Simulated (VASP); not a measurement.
The system is SnSeS.

```
CELL_PARAMETERS angstrom
3.76020 0.00000 0.00000
-1.88010 3.25643 0.00000
0.00000 0.00000 6.36403
ATOMIC_POSITIONS crystal
Sn 0.33333 0.66667 0.00765
Se 0.00000 0.00000 0.75771
S 0.66667 0.33333 0.23464
```

The cell comes from a database or a generator and needn't be the stable form of this composition.

| Property | Result |
| --- | --- |
| Program | VASP 6.6.1 |
| Task | relaxation of cell and atoms |
| Functional | LDA |
| Potentials or basis | VASP PAW LDA potentials, release 64 (Sn_d, Se, S) |
| Cutoff | 600 eV |
| k mesh | 8 × 8 × 4 |
| Occupations | gaussian, width 0.02 eV |
| Spin | no spin polarisation |

At the start: pressure -2.2 GPa; volume 25.98 Å³/atom.

Task: How do energy, volume and symmetry change on relaxing?

Result: Over 38 steps the energy falls by 18.7 meV/atom and the volume is 23.13 Å³/atom (-11.0 %); space group P3m1 (No. 156, to 0.05 Å).

Step by step:
| step | energy change (eV) | largest force (eV/Å) | pressure (GPa) | volume (Å³) |
| --- | --- | --- | --- | --- |
| 1 | 0.0000 | 0.0590 | -2.20 | 77.93 |
| 2 | -0.0096 | 0.4750 | 1.63 | 73.97 |
| 3 | -0.0178 | 0.2514 | 0.00 | 75.51 |
| 4 | -0.0221 | 0.1677 | -0.04 | 75.11 |
| 5 | -0.0244 | 0.0935 | -0.07 | 74.60 |
| 6 | -0.0287 | 0.0653 | -0.16 | 74.20 |
| 7 | -0.0393 | 0.1556 | -0.34 | 73.02 |
| 8 | -0.0490 | 0.4217 | -0.39 | 70.60 |
| 9 | -0.0510 | 0.3711 | -0.30 | 70.29 |
| 10 | -0.0546 | 0.2239 | -0.04 | 69.37 |
| 11 | -0.0498 | 0.0578 | 0.69 | 67.54 |
| 12 | -0.0549 | 0.1651 | 0.18 | 68.96 |
| 13 | -0.0555 | 0.1198 | 0.03 | 69.11 |
| 14 | -0.0559 | 0.0493 | -0.21 | 69.38 |
| 15 | -0.0559 | 0.0476 | -0.24 | 69.41 |
| 16 | -0.0561 | 0.0177 | -0.09 | 69.33 |
| 17 | -0.0562 | 0.0177 | 0.00 | 69.28 |
| 18 | -0.0562 | 0.0195 | -0.02 | 69.28 |
| 19 | -0.0562 | 0.0217 | 0.00 | 69.27 |
| 20 | -0.0562 | 0.0191 | 0.00 | 69.27 |
| 21 | -0.0562 | 0.0106 | -0.01 | 69.27 |
| 22 | -0.0562 | 0.0108 | 0.06 | 69.26 |
| 23 | -0.0562 | 0.0025 | 0.05 | 69.26 |
| 24 | -0.0562 | 0.0101 | 0.00 | 69.30 |
| 25 | -0.0562 | 0.0116 | 0.02 | 69.30 |
| 26 | -0.0562 | 0.0122 | -0.01 | 69.31 |
| 27 | -0.0562 | 0.0084 | -0.02 | 69.33 |
| 28 | -0.0562 | 0.0114 | -0.05 | 69.38 |
| 29 | -0.0562 | 0.0107 | -0.01 | 69.38 |
| 30 | -0.0562 | 0.0101 | 0.03 | 69.37 |
| 31 | -0.0562 | 0.0084 | 0.02 | 69.37 |
| 32 | -0.0562 | 0.0077 | -0.01 | 69.37 |
| 33 | -0.0562 | 0.0093 | 0.00 | 69.37 |
| 34 | -0.0562 | 0.0101 | 0.00 | 69.37 |
| 35 | -0.0562 | 0.0100 | 0.01 | 69.37 |
| 36 | -0.0562 | 0.0101 | 0.01 | 69.37 |
| 37 | -0.0562 | 0.0054 | 0.04 | 69.37 |
| 38 | -0.0562 | 0.0046 | 0.01 | 69.39 |

Final structure:
```yaml
crystal:
  lattice:
    - [3.71702, 0.00000, 0.00000]
    - [-1.85851, 3.21903, 0.00000]
    - [0.00000, 0.00000, 5.79898]
  atoms:
    - { symbol: Sn, position: [0.33333, 0.66667, 0.00814] }
    - { symbol: Se, position: [0.00000, 0.00000, 0.73329] }
    - { symbol: S, position: [0.66667, 0.33333, 0.25857] }
```

Run time: the LDA cell relaxation behind this (3 atoms in its input) took 7.6 min of wall time on one MPI rank of AMD EPYC 9R14 (Zen 4). Launch command: `mpirun -np 1 vasp_std > vasp.out`. The host was shared, so the time is rough.
